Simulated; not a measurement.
Runs of the program on YMnO3. Symmetry: P6_3/mmc, No. 194, hexagonal system. Conventional cell: a = 3.630 Å, b = 3.630 Å, c = 11.354 Å, α = 90.00°, β = 90.00°, γ = 120.00°. Y (site symmetry -3m) is surrounded by 6 O at 2.32 Å. Around Mn (site symmetry -6m2) lie 5 O at 1.85 to 2.10 Å. Around O (site symmetry 3m) lie 1 Mn at 1.85 Å. O (site symmetry -6m2) has 3 Mn at 2.10 Å as nearest neighbours. Measurements of this composition are mostly on another form, of space group No. 185.

```csv
level,cutoff (eV),gap on the mesh (eV),pressure (GPa),moment (μB),relaxed volume (Å³/atom)
PBEsol,420,none,0.0,8.00,12.28
revPBE,420,none,0.0,8.00,12.98
RPBE,420,none,0.0,8.00,(a)
r2SCAN,500,0.03,0.0,8.00,(b)
BLYP,420,0.02,0.0,8.00,13.09
```

Alike in all rows: task relaxation of cell and atoms; potentials or basis built-in PAW; spin collinear, ferromagnetic start; cell relaxed; k mesh 8 × 8 × 3; smearing fermi-dirac 0.05 eV.

Task: Fill in the values left out.

Result: (a) 13.07; (b) 12.50.

Caveats: the plane-wave basis is chosen anew once the cell has moved, so the energies of steps on either side of that aren't comparable; only a ferromagnetic start was run, and an antiferromagnetic order may lie lower in energy; the PAW data sets come from PBE, with cores solved anew for the run's functional, which leaves a small shift of forces and pressure; semilocal functionals often make such compounds metallic where correlation or magnetic order opens a gap, which also shifts bond lengths (some runs); odd divisions of the mesh miss points on the zone boundary, where band edges often lie, so the gap on the mesh can be too wide (some runs); the magnetic or orbital state may not be the lowest (some runs).

A k mesh can miss the band edges, and the runs leave out spin-orbit coupling on Y.

A gap of «none» marks a metal or a gap under the smearing width.

Runs at the PBE level aren't shown here.

Wall times with 10 atoms in the input: revPBE cell relaxation, 52 s; RPBE cell relaxation, 61 s; PBEsol cell relaxation, 61 s; BLYP cell relaxation, 64 s; r2SCAN cell relaxation, 1.8 min. They ran on 4 threads of Intel Xeon Platinum 8259CL (Skylake/Cascade Lake). Launch command: `dft run input.yaml --threads 4 --pin off --max-ram 11264MiB --backend cpu --events-out ev --progress --plain --runs-dir out`. Each time covers all that its run computed. The hosts were shared, and the program was a development build.
